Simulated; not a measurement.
# WS2: relaxation of cell and atoms with RPBE+D3(BJ)

Aim: the relaxation of cell and atoms of WS2 with RPBE+D3(BJ).

All numbers are computed with an electronic-structure code; they aren't measurements. Logs are shortened: lines on timing, memory, paths and dates and some standing lists are left out, and cuts for length are marked.

### 1 The slab as given

The cell holds a slab with vacuum, 9 atoms: a = 3.183 Å, b = 3.183 Å, c = 28.532 Å, α = 90.00°, β = 90.00°, γ = 120.00°.

### 2 Relaxation of cell and atoms, RPBE+D3(BJ)

input.yaml

```yaml
crystal:
  lattice:
    - [3.1829541699, 0.0, 0.0]
    - [-1.591477085, 2.7565191702, 0.0]
    - [0.0, 0.0, 28.53221786]
  atoms:
    - { symbol: W, position: [0.6666666667, 0.3333333333, 0.43436168] }
    - { symbol: W, position: [0.6666666667, 0.3333333333, 0.88553378] }
    - { symbol: W, position: [0.0, 0.0, 0.65928643] }
    - { symbol: S, position: [0.6666666667, 0.3333333333, 0.60462521] }
    - { symbol: S, position: [0.0, 0.0, 0.37971025] }
    - { symbol: S, position: [0.0, 0.0, 0.83084828] }
    - { symbol: S, position: [0.6666666667, 0.3333333333, 0.71395221] }
    - { symbol: S, position: [0.0, 0.0, 0.48903042] }
    - { symbol: S, position: [0.0, 0.0, 0.94018573] }
hamiltonian:
  xc: rpbe
  pseudopotentials: { kind: paw }
  dispersion: d3bj
kpoints:
  mp_grid: { grid: [7, 7, 1] }
scf:
  occupations: { method: fermi_dirac, width: 0.05 }
output:
  forces: true
  stress: true
  eigenvalues: true
relax:
  f_tol: 0.01
  max_steps: 40
  cell: { stress_tol: 0.05 }
```

Potentials or basis: built-in PAW.

The run is started by

```
$ dft run input.yaml --threads 4 --pin off --max-ram 11264MiB --backend cpu --events-out ev --progress --plain --runs-dir out
```

What it wrote:

```text
Warning: RAYON_NUM_THREADS=4 ignored (pool sized by the plan → 4); use --threads N
Engine: dft, aarch64-unknown-linux-gnu
Pseudopotentials: kind: paw
Pseudopotential: W, paw, valence charge 14, recommended cutoff 420 eV (normal), W.paw
Pseudopotential: S, paw, valence charge 6, recommended cutoff 420 eV (normal), S.paw
Functional definition: RPBE
  parameter kappa = 0.804
  parameter beta = 0.06672455060314922
  exchange = rpbe_x(kappa = kappa, mu = beta*pi^2/3)
  correlation = pbe_c(beta = beta)
Crystal: 9 atoms, lattice volume = 250.338 Å³
Basis set: ecut = 420 eV, 4931 PW (Γ), exchange–correlation on 48×48×384 points (8 copies of the dense FFT grid, shifted against one another)
Bands: 48, of which v1, the nominal top of the filled ones, is band 39 counted from 1 (38 counted from 0)
Symmetry: 6 space group operations
Space group: P3m1 (ITA 156), of the structure as read, at distance tolerance 6.3e-5 Å
k-points: 8 of 49 (time reversal used)
Non-local potential: W, projectors of the file, l = 0: 3, l = 1: 2, l = 2: 2, l = 3: 1
Non-local potential: S, projectors of the file, l = 0: 2, l = 1: 2, l = 2: 2
PAW form: soft (Blöchl's): semilocal exchange-correlation on the pseudo side does not see the compensation charge
PAW frozen core: W, regenerated for the run's functional, and the local potential with it (the file was generated under x = pbe(κ = 0.804, μ = 0.2195149727645171), c = pbe(β = 0.06672455060314922))
PAW frozen core: S, regenerated for the run's functional, and the local potential with it (the file was generated under x = pbe(κ = 0.804, μ = 0.2195149727645171), c = pbe(β = 0.06672455060314922))
PAW one-centre angular grid: W, 590 points (default); XC on 64 Gauss nodes
PAW one-centre angular grid: S, 110 points (default); XC on 64 Gauss nodes
Initial density: superposition of atomic densities (neutral atoms: chi_scale 0, normalization atom), corrected by the library's trained network
Initial wavefunctions: pseudopotential atomic-orbital guess
Functional: x = rpbe, c = pbe(β = 0.06672455060314922)
SCF iter   1: F=—  HF=-36651.010099 eV  |F-HF|=—  |Δ(HF+E_count)|=         —  Δρ=4.63e-3  dr2=8.16e-2  ethr=1.77e-3  ⟨swp⟩=7.9  Hψ=1788  notcnv=0
[... 511 lines left out ...]
  E_xc         = -1399.483207
  E_vxc        = -1259.394466  (∫ρ·V_xc dr)
  E_paw        = -29347.428436  (= ΣΔE_a)
  E_vpaw       = -402.369518  (= ΣTr[D̂ρ^β])
  E_aug_tail   = -0.000186  (compensation charges beyond the density's cutoff)
  E_ewald      = -5139.246820
  E_disp       = -22.140037  (pairwise vdW)
  E_core_change = -0.272132  (= ΣΔE_core)
  E_smearing   = -0.000122  (= −TS)
  E_closure    = 0.000000  (closes the sum)
  Σ components = -36652.653982   (vs F -36652.653982, Δ=0.00e0)
--- Forces (eV/Å), atoms counted from 1 ---
  atom   1  W      0.00000000    -0.00000000    -0.00003918
  atom   2  W      0.00000000    -0.00000000     0.00004524
  atom   3  W     -0.00000000    -0.00000000    -0.00000155
  atom   4  S      0.00000000    -0.00000000    -0.00093619
  atom   5  S     -0.00000000    -0.00000000    -0.00070755
  atom   6  S     -0.00000000     0.00000000    -0.00070161
  atom   7  S      0.00000000    -0.00000000     0.00093984
  atom   8  S     -0.00000000     0.00000000     0.00070618
  atom   9  S     -0.00000000    -0.00000000     0.00069756
  max |Σ_I F_I| component: 2.75e-6 eV/Å
--- Stress (GPa, compression-positive) ---
       -0.018964       0.000000       0.000000
       -0.000000      -0.018964      -0.000000
        0.000000      -0.000000      -0.026784
  P = ⅓ Tr σ = -0.0216 GPa (-0.216 kbar)
--- Band table (eV; the first three rows and the last of 8) ---
  k-point 0: bands = ["-60.0158", "-60.0139", "-60.0139", "-24.4501", "-24.4501", "-24.4495", "-24.0791", "-24.0791", "-24.0721", "-24.0721", "-24.0721", "-24.0721", "-2.2302", "-1.9094", "-1.6370", "-0.6024", "-0.1861", "0.3426", "5.6495", "6.6229", "7.1510", "10.0212", "10.5339", "11.0054", "11.0054", "11.0494", "11.0494", "11.0516", "11.0516", "12.3667", "12.3667", "12.3881", "12.4531", "12.4531", "12.5235", "12.5235", "12.8605", "14.2101", "14.5020", "16.7322", "16.7322", "16.8925", "16.8925", "17.0184", "17.0184", "17.0477", "17.0477", "17.1884"]
  k-point 1: bands = ["-60.0087", "-60.0068", "-60.0068", "-24.4283", "-24.4282", "-24.4276", "-24.1956", "-24.1884", "-24.1884", "-24.1056", "-24.0986", "-24.0986", "-1.8285", "-1.5166", "-1.2338", "-0.3786", "0.0012", "0.4731", "6.1161", "7.0312", "7.5691", "9.6358", "10.0125", "10.1148", "10.1469", "10.2402", "11.1031", "11.3730", "11.4376", "11.4665", "11.7767", "11.8719", "11.9495", "12.0750", "12.2107", "12.5230", "13.0572", "13.5583", "13.5700", "16.1519", "16.3922", "16.5600", "16.5834", "16.7182", "16.9427", "16.9433", "17.0163", "17.1902"]
  k-point 2: bands = ["-59.9928", "-59.9909", "-59.9909", "-24.4499", "-24.4423", "-24.4423", "-24.3790", "-24.3790", "-24.3782", "-24.1646", "-24.1575", "-24.1575", "-0.7704", "-0.5162", "-0.2143", "0.2214", "0.4782", "0.7866", "6.9507", "7.4835", "7.9024", "8.3800", "8.3945", "8.7960", "9.1590", "9.5350", "9.6456", "10.7982", "10.9107", "11.0195", "11.2356", "11.3755", "11.9890", "12.1134", "12.1894", "12.2986", "12.3745", "12.4572", "12.4898", "15.6231", "16.2975", "16.3968", "16.5050", "16.5578", "16.7489", "17.4243", "17.6463", "18.1285"]
  k-point 7: bands = ["-59.9748", "-59.9730", "-59.9730", "-24.5623", "-24.5545", "-24.5545", "-24.4010", "-24.3935", "-24.3935", "-24.3232", "-24.3232", "-24.3222", "0.9271", "0.9678", "1.1426", "1.1962", "1.2904", "1.3283", "7.1926", "7.1976", "7.3977", "7.4340", "7.4944", "7.5799", "8.7452", "8.8290", "9.0272", "9.1756", "9.1898", "9.6017", "9.7573", "10.4487", "10.4743", "10.8760", "11.1591", "11.7600", "13.1318", "13.3877", "13.5315", "15.9923", "16.1445", "16.4337", "16.6085", "16.7661", "17.7844", "17.7993", "17.9643", "18.1897"]
--- Relaxed structure (32 steps of the walk, 30 accepted, 1 SCFs on fresh bases) ---
  F+E_penalty+E_count = -36652.65398155 eV   max|allowed force component| = 9.395e-4 eV/Å   (the final SCF, on the basis selected at the relaxed cell)
  cell:  # Å, volume = 138.5977 Å³
    - [3.0074817315266134, 2.7276175289358694e-11, -1.7354005184045008e-16]
    - [-1.5037408657869284, 2.6045555809060197, 1.2435887863913045e-16]
    - [-1.5556248385215334e-15, 3.890752317037705e-16, 17.693727512193988]
  atoms:
    - { symbol: W, position: [0.6666666666666666, 0.3333333333333333, 0.3425611207835683] }
    - { symbol: W, position: [0.6666666666666666, 0.33333333333333326, 0.976890880283691] }
    - { symbol: W, position: [-2.332040251853545e-17, -1.4581881429158534e-19, 0.6597259912921415] }
    - { symbol: S, position: [0.6666666666666666, 0.33333333333333326, 0.56929915400207] }
    - { symbol: S, position: [-1.5074614573323663e-16, 4.232942892586976e-17, 0.252110951070925] }
    - { symbol: S, position: [3.150678405197362e-17, -1.842154767195726e-17, 0.8863788323314943] }
    - { symbol: S, position: [0.6666666666666666, 0.3333333333333333, 0.7501528224897719] }
    - { symbol: S, position: [-7.944716323193353e-17, 1.8563101424356807e-17, 0.4330731631268831] }
    - { symbol: S, position: [1.0278859938618713e-16, -4.218215278444013e-17, 1.067341074619455] }
```

It took 87 s on 4 threads of Arm Neoverse V2, shared host; peak memory 0.61 GiB.

Results:

```
Free energy                            : -36652.6540 eV
Relaxed volume                         : 15.40 Å³/atom
Relaxed cell                           : a = 3.007 Å, b = 3.007 Å, c = 17.694 Å, α = 90.00°, β = 90.00°, γ = 120.00°
Space group after relaxing (to 0.05 Å) : P-6m2 (No. 187)
Energy gained by relaxing              : 180.6 meV/atom
Ionic steps                            : 31
Band gap on the k mesh                 : 0.64 eV, indirect (least direct gap 2.22 eV)
```

Step by step:
```
step  energy change (eV)  largest force (eV/Å)  volume (Å³)
   1              0.0000                0.4380       250.34
   2             -0.9559                0.1705       225.18
   3             -1.1894                0.2697       213.34
   4             -1.3503                0.0985       204.38
   5             -1.3535                0.1911       203.22
   6             -1.3562                0.0030       202.96
   7             -1.3563                0.0027       202.82
   8             -1.3575                0.0331       199.89
   9             -1.3596                0.0518       195.10
  10             -1.3624                0.0600       190.36
  11             -1.3655                0.0453       185.98
  12             -1.3690                0.0583       182.04
  13             -1.3702                0.1914       177.61
  14             -1.3786                0.0707       174.33
  15             -1.3846                0.0652       170.59
  16             -1.3927                0.0520       166.90
  17             -1.4024                0.0590       164.01
  18             -1.4149                0.0724       160.44
  19             -1.4302                0.0990       157.24
  20             -1.4493                0.1409       154.20
  21             -1.4719                0.1467       151.24
  22             -1.4978                0.2417       148.62
  23             -1.5158                0.0656       147.45
  24             -1.5328                0.0828       146.00
  25             -1.5600                0.1076       143.94
  26             -1.5970                0.1322       141.28
  27             -1.6271                0.0603       139.28
  28             -1.6330                0.0139       138.43
  29             -1.6331                0.0084       138.58
  30             -1.6331                0.0001       138.60
  31             -1.6257                0.0009       138.60
```

Final structure:
```
W S
1.0
     3.00748    0.00000    0.00000
    -1.50374    2.60456    0.00000
     0.00000    0.00000   17.69373
W S
3 6
Cartesian
  1.5037 0.8682 6.0612
  1.5037 0.8682 17.2848
  0.0000 0.0000 11.6730
  1.5037 0.8682 10.0730
  0.0000 0.0000 4.4608
  0.0000 0.0000 15.6833
  1.5037 0.8682 13.2730
  0.0000 0.0000 7.6627
  0.0000 0.0000 18.8852
```

Caveat: the volume moved by over 15 %; odd divisions of the mesh miss points on the zone boundary, where band edges often lie, so the gap on the mesh can be too wide; the plane-wave basis is chosen anew once the cell has moved, so the energies of steps on either side of that aren't comparable; spin-orbit coupling is left out, which moves the levels of the heavy elements; the PAW data sets come from PBE, with cores solved anew for the run's functional, which leaves a small shift of forces and pressure.
